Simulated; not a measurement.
**LaMgTl single point**

The input, for the program (plane waves, PAW):

```yaml
crystal:
  lattice:
    - [7.874987, 0.0, 0.0]
    - [-3.937494, 6.819943, 0.0]
    - [0.0, 0.0, 4.816311]
  atoms:
    - { symbol: La, position: [0.42374, 0.0, 0.0] }
    - { symbol: La, position: [0.57626, 0.57626, 0.0] }
    - { symbol: La, position: [0.0, 0.42374, 0.0] }
    - { symbol: Mg, position: [0.7552, 0.0, 0.5] }
    - { symbol: Mg, position: [0.2448, 0.2448, 0.5] }
    - { symbol: Mg, position: [0.0, 0.7552, 0.5] }
    - { symbol: Tl, position: [0.0, 0.0, 0.0] }
    - { symbol: Tl, position: [0.6667, 0.3333, 0.5] }
    - { symbol: Tl, position: [0.3333, 0.6667, 0.5] }
  symmetry: { tolerance: 0.0003 }
kpoints:
  mp_grid: { grid: [5, 5, 7], shift: [0, 0, 0] }
magnetization:
  spin_polarized: false
scf:
  occupations: { method: fermi_dirac }
  lower_state_search: "off"
  max_iter: 200
hamiltonian:
  pseudopotentials: { kind: paw }
  xc: pbe
basis:
  ecutwfc: 420
  fft_grid_basis: typed
output:
  forces: true
  stress: true
  eigenvalues: true
  bader: true
  populations: true
  elf: true
  write_potential: true
  volumetric_format: npy
  dos:
    e_range: [-12, 8]
    de: 0.05
    projected: { site_lists: { La: [La], Mg: [Mg], Tl: [Tl] } }
checkpoint:
  read: saved_state
```

The saved state is an earlier solution for the same cell, perhaps on another mesh. 

Parts of the output:

```
Warning: the atoms were moved onto the symmetric positions of the space group found under crystal.symmetry.tolerance 3.0e-4 (fractional; no operation is sought that the atoms, as they stand in a round, miss by more than twice it, and no atom is moved by as much as it), and the run uses the moved positions.
La: projections on atomic orbitals take those of the free atom [Kr 4d10] 4f0 5s2 5p6 5d1 6s2, of charge +0.00 (hamiltonian.pseudopotentials.projection_atoms); the dataset's partial waves leave at most 1.9e-5 of an orbital's norm unspanned inside its sphere
Pseudopotentials: kind: paw
Pseudopotential: La, paw, valence charge 11, recommended cutoff 420 eV (normal), La.paw
Pseudopotential: Mg, paw, valence charge 10, recommended cutoff 420 eV (normal), Mg.paw
Pseudopotential: Tl, paw, valence charge 13, recommended cutoff 420 eV (normal), Tl.paw
Functional definition: PBE
  exchange = pbe_x(kappa = kappa, mu = beta*pi^2/3)
  correlation = pbe_c(beta = beta)
Crystal: 9 atoms, lattice volume = 258.669 Å³
Basis set: ecut = 420 eV, 5087 PW (Γ), exchange–correlation on 108×108×72 points (8 copies of the dense FFT grid, shifted against one another)
Bands: 62, of which v1, the nominal top of the filled ones, is band 51 counted from 1 (50 counted from 0)
Symmetry: 12 space group operations
Space group: P-62m (ITA 189), of the structure as read, at distance tolerance 1.9e-3 Å
k-points: 20 of 175 (time reversal used)
Initial density: read from a saved state, or passed on in memory by an earlier SCF of this step, an earlier step, the calling program or the single point that the run made first
Functional: x = pbe(κ = 0.804, μ = 0.2195), c = pbe(β = 0.0667)
SCF iter   1: F=—  Δρ=6.14e-4  dr2=1.88e-3
SCF iter   2: F=—  Δρ=3.89e-4  dr2=8.46e-4
SCF iter   3: F=—  Δρ=8.06e-5  dr2=3.06e-5
SCF iter   4: F=—  Δρ=1.95e-5  dr2=2.19e-6
SCF iter   5: F=—  Δρ=5.69e-6  dr2=1.40e-7
SCF iter   6: F=-58857.5971 eV  Δρ=1.62e-6  dr2=1.19e-8
Free energy (F): -58857.5971 eV
Harris-Foulkes:  -58857.5971 eV  (|F-HF|=3.99e-9)
Internal energy: -58857.4820 eV  (E = F + TS)
E sigma→0 (E₀):  -58857.5395 eV
Entropy (-TS):   -0.1151 eV (-12.789 meV/atom)
Fermi energy:    9.7860 eV
--- Per-component energies (eV) ---
  E_band       = -1134.7143
  E_kinetic    = 1805.1431
  E_local      = -8741.5418  (includes V_loc(G=0)·N_el)
  E_nonlocal   = 1520.5888
  E_hartree    = 3181.2120
  E_xc         = -1194.0393
  E_vxc        = -978.5972  (∫ρ·V_xc dr)
  E_paw        = -47624.5419  (= ΣΔE_a)
  E_vpaw       = -1102.7330  (= ΣTr[D̂ρ^β])
  E_aug_tail   = 0.0000  (compensation charges beyond the density's cutoff)
  E_ewald      = -7804.3030
  E_smearing   = -0.1151  (= −TS)
--- Forces (eV/Å), atoms counted from 1 ---
  atom   1  La    -0.0085     0.0000     0.0000
  atom   2  La     0.0042     0.0073     0.0000
  atom   3  La     0.0042    -0.0073     0.0000
  atom   4  Mg     0.0924     0.0000     0.0000
  atom   5  Mg    -0.0462    -0.0800     0.0000
  atom   6  Mg    -0.0462     0.0800     0.0000
  atom   7  Tl     0.0000     0.0000     0.0000
  atom   8  Tl     0.0000     0.0000     0.0000
  atom   9  Tl     0.0000     0.0000     0.0000
--- Stress (GPa, compression-positive) ---
        0.3600       0.0000       0.0000
        0.0000       0.3600       0.0000
        0.0000       0.0000       0.6771
  P = ⅓ Tr σ = 0.4657 GPa (4.657 kbar)
--- Bader charges: 9 sites ---
  site symbol  charge [e]  shift [e]
     0     La      1.1733     0.0000
     1     La      1.1733     0.0000
     2     La      1.1733     0.0000
     3     Mg      1.0789     0.0000
     4     Mg      1.0789     0.0000
     5     Mg      1.0789     0.0000
     6     Tl     -2.4773     0.0000
     7     Tl     -2.1397     0.0000
     8     Tl     -2.1397     0.0000
```

Origin: a database entry at a rescaled volume. Caveats: f levels without a U or exact exchange are poorly placed.

Time and hardware: the run behind this (9 atoms in its input) took 1.7 min of wall time on one thread (processor not recorded). The program was a development build.
